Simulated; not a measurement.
How well defined is a computed U? SrThF₆ by linear response

```cif
data_structure
_symmetry_space_group_name_H-M 'P-6m2'
_symmetry_Int_Tables_number 187
_cell_length_a 4.1874
_cell_length_b 4.1874
_cell_length_c 7.5245
_cell_angle_alpha 90.000
_cell_angle_beta 90.000
_cell_angle_gamma 120.000
_cell_volume 114.26
loop_
_atom_site_label
_atom_site_type_symbol
_atom_site_symmetry_multiplicity
_atom_site_Wyckoff_symbol
_atom_site_fract_x
_atom_site_fract_y
_atom_site_fract_z
_atom_site_occupancy
F1 F 1 a 0.00000 0.00000 0.00000 1
F2 F 1 b 0.00000 0.00000 0.50000 1
F3 F 2 i 0.66667 0.33333 0.34562 1
F4 F 2 h 0.33333 0.66667 0.79301 1
Sr1 Sr 1 e 0.66667 0.33333 0.00000 1
Th1 Th 1 d 0.33333 0.66667 0.50000 1
```

Plane waves and PAW, scalar-relativistic (no spin–orbit coupling), 6×6×4 k-mesh, space group P-6m2; spin: none. U acts on the Th 5f shell and is computed by perturbation theory on the q mesh given, once or until it repeats.

Problem. What U results, and how much does the protocol matter?

Solution. 
```
functional             mode  start  q mesh                          projectors  cutoff (eV)       U (eV)  occupation in the last response cycle  gap with U
       PBE         one shot  U = 0   2×2×1  all electron orthogonalised atomic          420  Th 5f: 3.13                                   0.65     6.18 eV
       PBE  self-consistent  U = 0   2×2×1  all electron orthogonalised atomic          420  Th 5f: 2.89                                   0.53     6.10 eV
       PBE         one shot  U = 0   1×1×1  all electron orthogonalised atomic          420  Th 5f: 3.16                                   0.65     6.19 eV
       LDA         one shot  U = 0   2×2×1  all electron orthogonalised atomic          420  Th 5f: 3.09                                   0.65     6.20 eV
       PBE         one shot  U = 0   2×2×1                 all electron atomic          420  Th 5f: 1.85                                   1.14     5.70 eV
```

U is the difference of the inverse responses of the shell's occupation to a shift of its level, χ0⁻¹ − χ⁻¹. For the run that gives 1.85 eV: 1/(-0.2225) − 1/(-0.1577) = -4.49 + 6.34 = 1.85 eV. χ0 is the response at fixed potentials; the self-consistent χ is smaller in size, because the electrons' repulsion opposes the change. With all else alike, changing the q mesh from 2×2×1 to 1×1×1 moves U by +0.03 eV; changing the projectors from all electron orthogonalised atomic to all electron atomic moves U by -1.28 eV; changing the functional from PBE to LDA moves U by -0.04 eV; changing the mode from one shot to self-consistent moves U by -0.24 eV. The values for Th 5f spread over 1.3 eV, so a U holds for its own projectors and protocol alone.

Caveats: its cell was relaxed in this study with PBE, without a dispersion term; the structure was taken from the Materials Project database, whose cells are computed, and wasn't matched to a measured crystal.

Run times: 5 timed runs behind this (inputs of 8 atoms) took 9.1 to 42 s of wall time each (median 13 s), on 8 threads of Arm Neoverse V2. Launch command: `dft run input.yaml --threads 8 --pin off --max-ram 12288MiB --backend cpu --events-out ev --progress --plain --runs-dir out`. The hosts were shared with other jobs. The program was a development build.
